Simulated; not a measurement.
**LaNiC2 under changes of volume**

One of the cells (13.876 Å³/atom); the others are scaled copies at fixed shape and fractional positions:

```
CELL_PARAMETERS angstrom
3.99680 0.00000 0.00000
0.00000 2.26940 3.05973
0.00000 -2.26940 3.05973
ATOMIC_POSITIONS crystal
La 0.00000 0.00054 0.00054
Ni 0.50000 0.61158 0.61158
C 0.50000 0.15180 0.45108
C 0.50000 0.45108 0.15180
```

The cell is a database's computed one.

| Quantity | Value |
| --- | --- |
| Program | unnamed code |
| Functional | PBE |
| Potentials or basis | built-in PAW |
| Cutoff | 420 eV (not typed: the program's choice for these potentials) |
| k mesh | 7 × 7 × 7 |
| Occupations | fermi-dirac, width 0.05 eV |
| Spin | collinear spin, ferromagnetic start |
| Starting moments | [0.0, 1.0, 0.0, 0.0] μB |

```tsv
volume (Å³/atom)	energy over the lowest point (meV/atom)	pressure (GPa)	largest force (eV/Å)
13.044	35.79	12.9	1.160
13.321	17.23	8.7	0.790
13.599	5.53	4.9	0.443
13.876	0.00	1.6	0.116
14.154	0.06	-1.5	0.192
14.431	?	?	?
14.709	14.74	-6.8	0.756
```

What does the run at 14.431 Å³/atom give?

Energy over the lowest point 5.13 meV/atom; pressure -4.3 GPa; largest force 0.482 eV/Å.

Worked out: A Birch-Murnaghan fit of order 3 (a polynomial in V^(-2/3)) to the other rows has its minimum at 14.01 Å³/atom with B0 = V·E''(V) = 154 GPa and B' = 4.3 at fixed shape and positions, which overstates the stiffness. It gives 5.12 meV/atom at 14.431 Å³/atom, against the run's 5.13, and -dE/dV = -4.3 GPa, against -4.3.

Energies are extrapolated to zero smearing.

Caveats: the starting moments weren't kept; forces of over 1 eV/Å show positions far from the minimum, so gaps and moduli don't describe the material at rest (some runs).

Timing: 7 timed runs behind this (PBE single point; inputs of 4 atoms) took 24 to 41 s of wall time each (median 27 s), on one thread of Intel Xeon at 2.3 GHz. Launch command: `dft run input.yaml --threads 1 --pin off --max-ram 3584MiB --backend cpu --events-out ev --progress --plain --runs-dir out`. The hosts were shared, so the times are rough. The program was a development build.
